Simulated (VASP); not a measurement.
# KNbO3 (P4mm) in VASP: further runs

The runs below take KNbO3 through single point, electrostatic potential, with RPBE, PBE+D3+U, LDA+U.

All numbers are computed with VASP 6.6.1; they aren't measurements. Logs are shortened: lines on timing, memory, paths and dates and some standing lists are left out, and cuts for length are marked.

**1. The crystal as given**

Symmetry: P4mm, No. 99, tetragonal system. Conventional cell: a = 3.996 Å, b = 3.996 Å, c = 4.063 Å, α = 90.00°, β = 90.00°, γ = 90.00°. Around Nb (site symmetry 4mm) lie 5 O at 1.85 to 2.00 Å. K (site symmetry 4mm) is surrounded by 12 O at 2.79 to 2.91 Å. O (site symmetry 2mm) is surrounded by 2 Nb at 2.00 Å. O (site symmetry 4mm) is surrounded by 1 Nb at 1.85 Å.

Measurements of this composition are mostly on another form, of space group No. 38.

**2. Single point, RPBE, spin-orbit coupling, no magnetisation**

Contents of INCAR:

```
SYSTEM = KNbO3
  ALGO = Fast
  EDIFF = 1E-7
  ENCUT = 500
  GGA = RP
  GGA_COMPAT = .FALSE.
  ISIF = 2
  ISMEAR = -5
  LASPH = .TRUE.
  LCHARG = .FALSE.
  LMAXMIX = 4
  LORBIT = 11
  LREAL = .FALSE.
  LSORBIT = .TRUE.
  LWAVE = .FALSE.
  MAGMOM = 0 0 0 0 0 0 0 0 0 0 0 0 0 0 0
  NELM = 80
  PREC = Accurate
  SIGMA = 0.05
```

Contents of KPOINTS:

```
k-points
0
G
  5 5 5
  0 0 0
```

Contents of POSCAR:

```
KNbO3
1.0
    3.9960000000      0.0000000000      0.0000000000
    0.0000000000      3.9960000000      0.0000000000
    0.0000000000      0.0000000000      4.0630000000
Nb K O
1 1 3
Direct
    0.5000000000      0.5000000000      0.5000000000
    0.0000000000      0.0000000000      0.0180000000
    0.0000000000      0.5000000000      0.5400000000
    0.5000000000      0.0000000000      0.5400000000
    0.5000000000      0.5000000000      0.0440000000
```

Potentials or basis: VASP PAW PBE potentials, release 64 (Nb_pv, K_pv, O).

Run with:

```
> cat potpaw_PBE.64/Nb_pv/POTCAR potpaw_PBE.64/K_pv/POTCAR potpaw_PBE.64/O/POTCAR > POTCAR
> mpirun -np 1 vasp_ncl > vasp.out
```

OUTCAR:

```text
SYSTEM = KNbO3
   EDIFF = 1E-7
   ENCUT = 500
   GGA = RP
   ISIF = 2
   ISMEAR = -5
   LASPH = .TRUE.
   LORBIT = 11
   LREAL = .FALSE.
   LSORBIT = .TRUE.
   NELM = 80
   PREC = Accurate

 ion  position               nearest neighbor table
   1  0.500  0.500  0.500-   5 1.85   4 2.00   3 2.00   4 2.00   3 2.00   5 2.21   2 3.44   2 3.44
                             2 3.44   2 3.44   2 3.52   2 3.52   2 3.52   2 3.52
   2  0.000  0.000  0.018-   3 2.79   4 2.79   3 2.79   4 2.79   5 2.83   5 2.83   5 2.83   5 2.83
                             4 2.91   3 2.91   4 2.91   3 2.91   1 3.44   1 3.44   1 3.44   1 3.44
   3  0.000  0.500  0.540-   1 2.00   1 2.00   2 2.79   2 2.79   2 2.91   2 2.91
   4  0.500  0.000  0.540-   1 2.00   1 2.00   2 2.79   2 2.79   2 2.91   2 2.91
   5  0.500  0.500  0.044-   1 1.85   1 2.21   2 2.83   2 2.83   2 2.83   2 2.83

  LATTYP: Found a simple tetragonal cell.
 ALAT       =     3.9960000000
 C/A-ratio  =     1.0167667668

  Lattice vectors:

 A1 = (   3.9960000000,   0.0000000000,   0.0000000000)
 A2 = (   0.0000000000,   3.9960000000,   0.0000000000)
 A3 = (   0.0000000000,   0.0000000000,   4.0630000000)

Analysis of symmetry for initial positions (statically):
=====================================================================
 Subroutine PRICEL returns:
 Original cell was already a primitive cell.

 Routine SETGRP: Setting up the symmetry group for a
 simple tetragonal supercell.

 Subroutine GETGRP returns: Found  8 space group operations
 (whereof  8 operations were pure point group operations)
 out of a pool of 16 trial point group operations.

The static configuration has the point symmetry C_4v.

Analysis of symmetry for dynamics (positions and initial velocities):
=====================================================================
 Subroutine PRICEL returns:
 Original cell was already a primitive cell.

 Routine SETGRP: Setting up the symmetry group for a
 simple tetragonal supercell.

 Subroutine GETGRP returns: Found  8 space group operations
 (whereof  8 operations were pure point group operations)
 out of a pool of 16 trial point group operations.

The dynamic configuration has the point symmetry C_4v.

Analysis of structural, dynamic, and magnetic symmetry:
=====================================================================
 Subroutine PRICEL returns:
 Original cell was already a primitive cell.

[... 1320 lines left out ...]
  energy-cutoff  :      500.00
  volume of cell :       64.88
      direct lattice vectors                 reciprocal lattice vectors
     3.996000000  0.000000000  0.000000000     0.250250250  0.000000000  0.000000000
     0.000000000  3.996000000  0.000000000     0.000000000  0.250250250  0.000000000
     0.000000000  0.000000000  4.063000000     0.000000000  0.000000000  0.246123554

 POSITION                                       TOTAL-FORCE (eV/Angst)
 -----------------------------------------------------------------------------------
      1.99800      1.99800      2.03150        -0.000000     -0.000000      0.404504
      0.00000      0.00000      0.07313        -0.000000      0.000000      0.022556
      0.00000      1.99800      2.19402        -0.000000     -0.000000      0.063207
      1.99800      0.00000      2.19402         0.000000      0.000000      0.063207
      1.99800      1.99800      0.17877        -0.000000      0.000000     -0.553475
 -----------------------------------------------------------------------------------
    total drift:                                0.000000      0.000000     -0.000563

  FREE ENERGIE OF THE ION-ELECTRON SYSTEM (eV)
  ---------------------------------------------------
  free  energy   TOTEN  =       -36.0638210985 eV

  energy  without entropy=      -36.0638210985  energy(sigma->0) =      -36.06382110

 Spin-Orbit-Coupling matrix elements

 Ion:    1  E_soc:     -0.0885822
 l=   1
     0.0000000    -0.0138902    -0.0137100
    -0.0138902     0.0000000    -0.0138902
    -0.0137100    -0.0138902     0.0000000
 l=   2
     0.0000000    -0.0001713     0.0000000    -0.0001713    -0.0007345
    -0.0001713     0.0000000    -0.0005914    -0.0001709    -0.0001849
     0.0000000    -0.0005914     0.0000000    -0.0005914     0.0000000
    -0.0001713    -0.0001709    -0.0005914     0.0000000    -0.0001849
    -0.0007345    -0.0001849     0.0000000    -0.0001849     0.0000000
 l=   3
     0.0000000     0.0000000     0.0000000     0.0000000     0.0000000     0.0000000     0.0000000
     0.0000000     0.0000000     0.0000000     0.0000000     0.0000000     0.0000000     0.0000000
     0.0000000     0.0000000     0.0000000     0.0000000     0.0000000     0.0000000     0.0000000
     0.0000000     0.0000000     0.0000000     0.0000000     0.0000000     0.0000000     0.0000000
[... 69 lines left out ...]
 l=   2
     0.0000000     0.0000000     0.0000000     0.0000000     0.0000000
     0.0000000     0.0000000     0.0000000     0.0000000     0.0000000
     0.0000000     0.0000000     0.0000000     0.0000000     0.0000000
     0.0000000     0.0000000     0.0000000     0.0000000     0.0000000
     0.0000000     0.0000000     0.0000000     0.0000000     0.0000000
 l=   3
     0.0000000     0.0000000     0.0000000     0.0000000     0.0000000     0.0000000     0.0000000
     0.0000000     0.0000000     0.0000000     0.0000000     0.0000000     0.0000000     0.0000000
     0.0000000     0.0000000     0.0000000     0.0000000     0.0000000     0.0000000     0.0000000
     0.0000000     0.0000000     0.0000000     0.0000000     0.0000000     0.0000000     0.0000000
     0.0000000     0.0000000     0.0000000     0.0000000     0.0000000     0.0000000     0.0000000
     0.0000000     0.0000000     0.0000000     0.0000000     0.0000000     0.0000000     0.0000000
     0.0000000     0.0000000     0.0000000     0.0000000     0.0000000     0.0000000     0.0000000

 total charge

# of ion       s       p       d       tot
------------------------------------------
    1        0.437   6.630   2.826   9.893
    2        0.089   6.182   0.128   6.400
    3        1.574   3.499   0.000   5.073
    4        1.574   3.499   0.000   5.073
    5        1.580   3.496   0.000   5.075
--------------------------------------------------
tot          5.253  23.306   2.954  31.514

 magnetization (x)

# of ion       s       p       d       tot
------------------------------------------
    1       -0.000  -0.000   0.000   0.000
    2        0.000  -0.000   0.000  -0.000
    3        0.000  -0.000   0.000  -0.000
    4        0.000  -0.000   0.000  -0.000
    5        0.000   0.000   0.000   0.000
--------------------------------------------------
tot         -0.000  -0.000   0.000  -0.000

 magnetization (y)

# of ion       s       p       d       tot
------------------------------------------
    1        0.000   0.000   0.000   0.000
    2        0.000   0.000   0.000   0.000
    3        0.000   0.000   0.000   0.000
    4        0.000   0.000   0.000   0.000
    5        0.000   0.000   0.000   0.000
--------------------------------------------------
tot          0.000   0.000   0.000   0.000

 magnetization (z)

# of ion       s       p       d       tot
------------------------------------------
    1        0.000   0.000   0.000   0.000
    2       -0.000   0.000  -0.000  -0.000
    3        0.000   0.000   0.000   0.000
    4        0.000   0.000   0.000   0.000
    5        0.000   0.000   0.000   0.000
--------------------------------------------------
tot         -0.000   0.000  -0.000   0.000
```

Wall time 3.9 min (1 thread of AMD EPYC 7R13 (Zen 3), shared host); peak memory 0.33 GiB.

Results:

| Item | Value |
| --- | --- |
| Free energy | -36.0638 eV |
| Pressure | 12.7 GPa |
| Largest force | 0.553 eV/Å |
| Valence electrons inside the program's atomic spheres | Nb 9.89; K 6.40; O 5.07, 5.08 |

Forces on the atoms (eV/Å):
```
Nb   0.000  0.000  0.405
K    0.000  0.000  0.023
O    0.000  0.000  0.063
O    0.000  0.000  0.063
O    0.000  0.000 -0.553
```

Stress tensor (GPa, compression positive):
```
11.65  0.00  0.00
 0.00 11.65  0.00
 0.00  0.00 14.73
```

Caveat: the PAW data sets were made with another functional, which shifts forces and pressure a little.

**3. Electrostatic potential, PBE+D3+U, spin-orbit coupling, no magnetisation**

Contents of INCAR:

```
SYSTEM = KNbO3
PREC = Accurate
ENCUT = 200
EDIFF = 1E-7
ISMEAR = -1
SIGMA = 0.1
LREAL = .False.
LASPH = .True.
NELM = 100
ALGO = Normal
ISIF = 2
LWAVE = .False.
LCHARG = .True.
MAGMOM = 0 0 0 0 0 0 0 0 0 0 0 0 0 0 0
LORBIT = 11
LSORBIT = .True.
GGA_COMPAT = .False.
LMAXMIX = 4
LDAU = .True.
LDAUTYPE = 2
LDAUL = 2 -1 -1
LDAUU = 3.5 0 0
LDAUJ = 0 0 0
LDAUPRINT = 1
GGA = PE
IVDW = 11
LVHAR = .True.
AMIX = 0.2
BMIX = 1E-4
AMIX_MAG = 0.8
BMIX_MAG = 1E-4
```

Contents of KPOINTS:

```
regular mesh
0
Gamma
  5 5 5
  0 0 0
```

Contents of POSCAR:

```
KNbO3
3.996
    1.000000000000      0.000000000000      0.000000000000
    0.000000000000      1.000000000000      0.000000000000
    0.000000000000      0.000000000000      1.016766766767
Nb K O
1 1 3
Direct
    0.5000000000      0.5000000000      0.5000000000
    0.0000000000      0.0000000000      0.0180000000
    0.0000000000      0.5000000000      0.5400000000
    0.5000000000      0.0000000000      0.5400000000
    0.5000000000      0.5000000000      0.0440000000
```

Potentials or basis: VASP PAW PBE potentials, release 64 (Nb_sv_GW, K_sv_GW, O_GW).

Run with:

```
> cat potpaw_PBE.64/Nb_sv_GW/POTCAR potpaw_PBE.64/K_sv_GW/POTCAR potpaw_PBE.64/O_GW/POTCAR > POTCAR
> mpirun -np 1 vasp_ncl > vasp.out
```

Run time: 2 min. Hardware: 1 thread of AMD EPYC 7R13 (Zen 3), shared host; peak memory 0.18 GiB.

The run converged, but a check on its numbers failed (symmetry, net force, bounds or a known fault of this set-up), so they aren't taken as properties of the crystal.

Caveat: the cutoff lies under the usual one of these potentials, so the numbers hold a large basis-set error; the pressure on the cell as given is tens of GPa; forces of over 1 eV/Å show positions far from the minimum, so gaps and moduli don't describe the material at rest.

**4. Single point, LDA+U**

Contents of run.py:

```python
from ase.calculators.vasp import Vasp
from ase.dft.bandgap import bandgap
from ase.io import read

atoms = read('KNbO3.cif', primitive_cell=True, subtrans_included=False)
calc = Vasp(
    directory='calc',
    xc='lda',
    pp='LDA',
    setups='recommended',
    prec='Accurate',
    encut=520,
    ediff=1e-07,
    ismear=-5,
    sigma=0.05,
    lreal=False,
    lasph=True,
    nelm=80,
    algo='Normal',
    isif=2,
    lwave=False,
    lcharg=True,
    lmaxmix=4,
    ldautype=2,
    ldauprint=1,
    lelf=True,
    lvhar=True,
    ldau_luj={'Nb': {'L': 2, 'U': 8, 'J': 1.0}},
    kpts=[7, 7, 7],
    gamma=True,
    nbands=28,
)
atoms.calc = calc

print('energy (eV):', atoms.get_potential_energy())
print('free energy (eV):', atoms.get_potential_energy(force_consistent=True))
print('forces (eV/A):')
print(atoms.get_forces())
print('stress (eV/A^3, Voigt):', atoms.get_stress())
print('Fermi level (eV):', calc.get_fermi_level())
gap, top, bottom = bandgap(calc)
print('band gap (eV):', gap, 'from (spin, k, band)', top, 'to', bottom)
```

Contents of KNbO3.cif:

```cif
data_KNbO3
_cell_length_a 3.99600000
_cell_length_b 3.99600000
_cell_length_c 4.06300000
_cell_angle_alpha 90.00000000
_cell_angle_beta 90.00000000
_cell_angle_gamma 90.00000000
_space_group_name_H-M_alt 'P4mm'
_space_group_name_Hall 'P 4 -2'
_space_group_IT_number 99
loop_
_space_group_symop_operation_xyz
'x,y,z'
'-y,x,z'
'-x,-y,z'
'y,-x,z'
'-x,y,z'
'y,x,z'
'x,-y,z'
'-y,-x,z'
loop_
_atom_site_label
_atom_site_type_symbol
_atom_site_symmetry_multiplicity
_atom_site_Wyckoff_symbol
_atom_site_fract_x
_atom_site_fract_y
_atom_site_fract_z
_atom_site_occupancy
Nb1 Nb 1 b 0.5000000000 0.5000000000 0.5000000000 1
K1 K 1 a 0.0000000000 0.0000000000 0.0180000000 1
O1 O 2 c 0.0000000000 0.5000000000 0.5400000000 1
O2 O 1 b 0.5000000000 0.5000000000 0.0440000000 1
```

Potentials or basis: VASP PAW LDA potentials, release 64 (Nb_sv, K_sv, O).

Run with:

```
> python run.py
```

Wall time 69 s (1 thread of AMD EPYC 7R13 (Zen 3), shared host); peak memory 0.16 GiB.

Results (log left out):

* Free energy: -37.7339 eV
* Pressure: -1.2 GPa
* Largest force: 1.827 eV/Å
* Band gap on the k mesh: 2.41 eV, indirect (least direct gap 3.25 eV)

Forces on the atoms (eV/Å):
```
Nb   0.000  0.000  1.827
K    0.000  0.000 -0.079
O    0.000  0.000 -0.078
O    0.000  0.000 -0.078
O    0.000  0.000 -1.592
```

Stress tensor (GPa, compression positive):
```
-2.56  0.00  0.00
 0.00 -2.56  0.00
 0.00  0.00  1.54
```

Levels at points of the mesh, in eV from the valence-band top:
| k point | band 18 | band 19 | band 20 | band 21 | band 22 | band 23 |
| --- | --- | --- | --- | --- | --- | --- |
| (0.00, 0.00, 0.00) | -1.02 | -0.84 | -0.84 | 2.41 | 2.89 | 2.89 |

Eigenvalues of the final occupation matrices:
```tsv
site	spin	trace	eigenvalues
site 1 d	1	0.77	0.11 0.12 0.12 0.21 0.22
site 1 d	2	0.77	0.11 0.12 0.12 0.21 0.22
```

Caveat: an odd mesh through Γ misses points on the zone boundary, where band edges often lie; forces of over 1 eV/Å show positions far from the minimum, so gaps and moduli don't describe the material at rest.
